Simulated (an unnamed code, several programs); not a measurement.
A 10-atom cell of CsAuBr3 (I4/mmm) from a materials database, relaxed with r2SCAN in the unnamed code (plane waves, PAW): the symmetry is I4/mmm (No. 139, tetragonal); a = 7.807 Å, c = 11.486 Å in the conventional setting, 35.00 Å³ an atom. Cs is surrounded by 12 Br at 3.93–3.99 Å; Au is surrounded by 4 Br at 2.49 Å; Au is surrounded by 2 Br at 2.44 Å; Br is surrounded by 1 Au at 2.44 Å and 4 Cs at 3.93 Å; Br is surrounded by 1 Au at 2.49 Å and 4 Cs at 3.99 Å. The cell was then scaled with its shape and fractional coordinates held, which makes it stiffer than a relaxed compression. (Simulation; spin polarisation is off.)

```csv
V (Å³/atom),E (meV/atom)
32.903,14.27
35.003,0.00
36.053,2.99
37.103,11.23
```

(1) Pass a cubic E = c₀ + c₁u + c₂u² + c₃u³, with u = V − 35.266 Å³, through these points.

(2) Where is the minimum, and what bulk modulus follows?

(3) Predict the energy and the pressure at the withheld volume, 33.953 Å³.

Answers

(1) c₀ = 0.19, c₁ = +1.478, c₂ = 2.763, c₃ = -0.1620 (meV and Å³).

(2) dE/du = 0 at u = -0.261, so V₀ = 35.00 Å³. B = V₀ d²E/dV² = 35.00 × (2c₂ + 6c₃u) = 35.00 × 5.781 = 202 meV/Å³, and 1 meV/Å³ is 0.16022 GPa: 32 GPa. A third-order Birch-Murnaghan fit to all five points gives 35.00 Å³ and 32 GPa.

(3) With u = -1.313: E ≈ 3.38 meV and P = −dE/dV ≈ +1.06 GPa. The run gives 3.33 meV and, from its stress, +1.05 GPa.

Cost: 5 of the runs behind this (r2SCAN single point; inputs of 10 atoms) took 21 to 25 s of wall time each (median 22 s), on 2 threads of Arm Neoverse V1. Launch command: `dft run input.yaml --threads 2 --pin off --max-ram 3686MiB --backend cpu --events-out ev --progress --plain --runs-dir out`. The hosts were shared, and the unnamed code was a development build.
